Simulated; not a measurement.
Calculated gradients around a point defect for HfO2 with Se replacing O

Defect: Se replacing O, neutral cell, 24 atoms; a supercell of HfO2 (fluorite type, Fm-3m) built from a structure deposited in the COD, with the ions relaxed around the defect (PBE).

Space group F-43m (No. 216); a = 10.2300 Å.

| site | Wyckoff | site symmetry | x | y | z |
| --- | --- | --- | --- | --- | --- |
| Hf1 | 16e | .3m | 0.3649 | 0.1351 | 0.3649 |
| Hf4 | 16e | .3m | 0.8781 | 0.8781 | 0.6219 |
| Se | 4a | -43m | 0.5000 | 0.0000 | 0.5000 |
| O10 | 24g | 2.mm | 0.7500 | 0.0065 | 0.7500 |
| O16 | 4b | -43m | 0.0000 | 0.5000 | 0.0000 |
| O17 | 4d | -43m | 0.7500 | 0.7500 | 0.7500 |
| O18 | 24f | 2.mm | 0.0000 | 0.7387 | 0.0000 |
| O24 | 4c | -43m | 0.2500 | 0.2500 | 0.2500 |

One atom of each set is listed; the run and its k-mesh use a cell of 24 atoms with edges of 7.23, 7.23, 7.23 Å.

Method: Kohn–Sham DFT, PBE, plane waves and PAW, scalar-relativistic, 420 eV cutoff, Γ-centred 3×3×3 k-points, Fermi–Dirac smearing 0.01 eV.

V_zz is the principal component of the electric field gradient with the largest magnitude, η = (V_xx − V_yy)/V_zz and C_Q = eQV_zz/h.

Moments used: Q(177Hf) = 3365 mb; Q(17O) = -25.58 mb. A dash for C_Q marks nuclei without such a moment.

Question: What gradients do the nuclei at and around the defect feel?

Answer: The run is not spin-polarised.

```json
{"site": "Se", "atoms alike": "1", "distance (Å)": "0.00", "V_zz (10²¹ V/m²)": "0.00", "η": "–", "C_Q (MHz)": "–"}
{"site": "Hf1", "atoms alike": "4", "distance (Å)": "2.39", "V_zz (10²¹ V/m²)": "-16.79", "η": "0.00", "C_Q (MHz)": "-1366"}
{"site": "O18", "atoms alike": "6", "distance (Å)": "2.67", "V_zz (10²¹ V/m²)": "-1.15", "η": "0.60", "C_Q (MHz)": "0.713"}
{"site": "O10", "atoms alike": "6", "distance (Å)": "3.62", "V_zz (10²¹ V/m²)": "0.80", "η": "0.20", "C_Q (MHz)": "-0.497"}
{"site": "Hf4", "atoms alike": "4", "distance (Å)": "4.25", "V_zz (10²¹ V/m²)": "-0.60", "η": "0.00", "C_Q (MHz)": "-48.4"}
{"site": "O17", "atoms alike": "1", "distance (Å)": "4.43", "V_zz (10²¹ V/m²)": "0.00", "η": "–", "C_Q (MHz)": "0"}
{"site": "O24", "atoms alike": "1", "distance (Å)": "4.43", "V_zz (10²¹ V/m²)": "0.00", "η": "–", "C_Q (MHz)": "0"}
{"site": "O16", "atoms alike": "1", "distance (Å)": "5.12", "V_zz (10²¹ V/m²)": "0.00", "η": "–", "C_Q (MHz)": "0"}
```

In the pure host every site is cubic and has no gradient, so all of these come from the defect and its images.

The impurity has 4 Hf at 2.39 Å.

The defect repeats with the cell of 24 atoms, so it feels its images. O10, Hf4, O17, O24 and O16 lie about as near to a second image as to the first, so V_zz and η there (zeros too) aren't those beside a lone defect. The relaxation keeps the site symmetry -43m of the start, so the impurity can't leave its site; a start off the site could end lower. This high-symmetry form of HfO2 is unstable when cold, to shifts of the oxygen columns, towards the tetragonal form. The symmetry of the cell holds that distortion back, wholly or in part, and it would change the field gradients, the more the larger the distortion. Without spin–orbit coupling the gradients at and beside Hf can be off by some per cent, at some sites by more. The cell keeps the host's lattice, and with the defect in it the PBE pressure is 17 GPa.

The relaxation (6 steps) took 3.4 min of wall time (3.4 min of CPU time) and 0.83 GiB at its peak, on 1 thread of Arm Neoverse V1 (aarch64; 8 cores open to the job, memory cap 3.0 GiB, no GPU), a shared host with a load of 0.4 a core.
